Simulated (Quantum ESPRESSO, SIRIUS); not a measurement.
Given: the input of a run of Quantum ESPRESSO 7.5 on NbRh. 

The input pw.in:

```
&CONTROL
  calculation = 'scf'
  prefix = 'pwscf'
  outdir = './tmp'
  pseudo_dir = './pseudo'
  tprnfor = .true.
  tstress = .true.
  disk_io = 'low'
/
&SYSTEM
  ibrav = 0
  celldm(1) = 8
  nat = 2
  ntyp = 2
  ecutwfc = 45
  ecutrho = 360
  nbnd = 21
  occupations = 'smearing'
  smearing = 'fd'
  degauss = 0.00367493
/
&ELECTRONS
  conv_thr = 4d-10
  electron_maxstep = 120
  mixing_beta = 0.5
/
ATOMIC_SPECIES
Rh   102.9055 rh_pbesol_v1.4.uspp.F.UPF
Nb    92.9064 nb_pbesol_v1.uspp.F.UPF
CELL_PARAMETERS alat
  0.6713252057733   0.0000000000000   0.0000000000000
  0.0000000000000   0.6713252057733   0.0000000000000
  0.0000000000000   0.0000000000000   0.8997458510874
ATOMIC_POSITIONS crystal
Rh     0.5000000000    0.5000000000    0.5000000000
Nb     0.0000000000    0.0000000000    0.0000000000
K_POINTS automatic
9 9 7 0 0 0
```

Contents of pp_density.in:

```
&INPUTPP
  prefix = 'pwscf'
  outdir = './tmp'
  filplot = 'density.dat'
  plot_num = 0
/
&PLOT
  nfile = 1
  filepp(1) = 'density.dat'
  iflag = 3
  output_format = 6
  fileout = 'density.cube'
/
```

File pp_potential.in:

```
&INPUTPP
  prefix = 'pwscf'
  outdir = './tmp'
  filplot = 'potential.dat'
  plot_num = 11
/
&PLOT
  nfile = 1
  filepp(1) = 'potential.dat'
  iflag = 3
  output_format = 6
  fileout = 'potential.cube'
/
```

Potentials or basis: GBRV 1.5 PBEsol.

The run is started by

```bash
$ OMP_NUM_THREADS=1 mpirun -n 2 pw.x -nk 2 -in pw.in > pw.out
$ OMP_NUM_THREADS=1 mpirun -n 1 pp.x -in pp_density.in > pp_density.out
$ OMP_NUM_THREADS=1 mpirun -n 1 pp.x -in pp_potential.in > pp_potential.out
```

Problem. Set up the same calculation for SIRIUS 7.12.0. Potentials or basis there: PseudoDojo 0.4.1 PBEsol standard (scalar relativistic), cutoff 1202 eV.

Solution. As run (cutoffs and basis follow the program's own potentials, and thresholds, step limits or extra output files can differ):

Contents of sirius.json:

```json
{
  "control": {
    "processing_unit": "cpu",
    "verbosity": 2,
    "num_bands_to_print": 23,
    "print_forces": true,
    "print_stress": true
  },
  "parameters": {
    "electronic_structure_method": "pseudopotential",
    "xc_functionals": ["XC_GGA_X_PBE_SOL", "XC_GGA_C_PBE_SOL"],
    "gk_cutoff": 9.4,
    "pw_cutoff": 18.8,
    "ngridk": [9, 9, 7],
    "shiftk": [0, 0, 0],
    "smearing": "fermi_dirac",
    "smearing_width": 0.0018374661,
    "num_bands": 23,
    "num_mag_dims": 0,
    "num_dft_iter": 100,
    "energy_tol": 1e-08,
    "density_tol": 1e-06
  },
  "iterative_solver": {
    "type": "davidson",
    "min_tolerance": 1e-10
  },
  "mixer": {
    "type": "anderson",
    "beta": 0.7,
    "max_history": 8
  },
  "settings": {
    "tol_ne": 1e-10,
    "pseudo_grid_cutoff": 6.5
  },
  "unit_cell": {
    "lattice_vectors": [
      [5.370601646186, 0.0, 0.0],
      [0.0, 5.370601646186, 0.0],
      [0.0, 0.0, 7.1979668087]
    ],
    "atom_coordinate_units": "lattice",
    "atom_types": ["Rh", "Nb"],
    "atom_files": {
      "Rh": "Rh.json",
      "Nb": "Nb.json"
    },
    "atoms": {
      "Rh": [
        [0.5, 0.5, 0.5]
      ],
      "Nb": [
        [0.0, 0.0, 0.0]
      ]
    }
  }
}
```

Potentials or basis: PseudoDojo 0.4.1 PBEsol standard (scalar relativistic).

Command:

```console
$ upf_to_json Rh.upf
$ upf_to_json Nb.upf
$ OMP_NUM_THREADS=1 sirius.scf --input=sirius.json --output=out.json --task=0
```

Both were run:

|  | Quantum ESPRESSO | SIRIUS |
| --- | --- | --- |
| Pressure | -1.3 GPa | -0.8 GPa |

The potentials hold 28 and 30 valence electrons a cell.

Pressure is positive in compression.

Wall-clock times with 2 atoms in the input: PBEsol single point in Quantum ESPRESSO, 13 s on 2 MPI ranks of Arm Neoverse V2. Time covers all that its run computed. The hosts were shared with other jobs, which can slow a run.
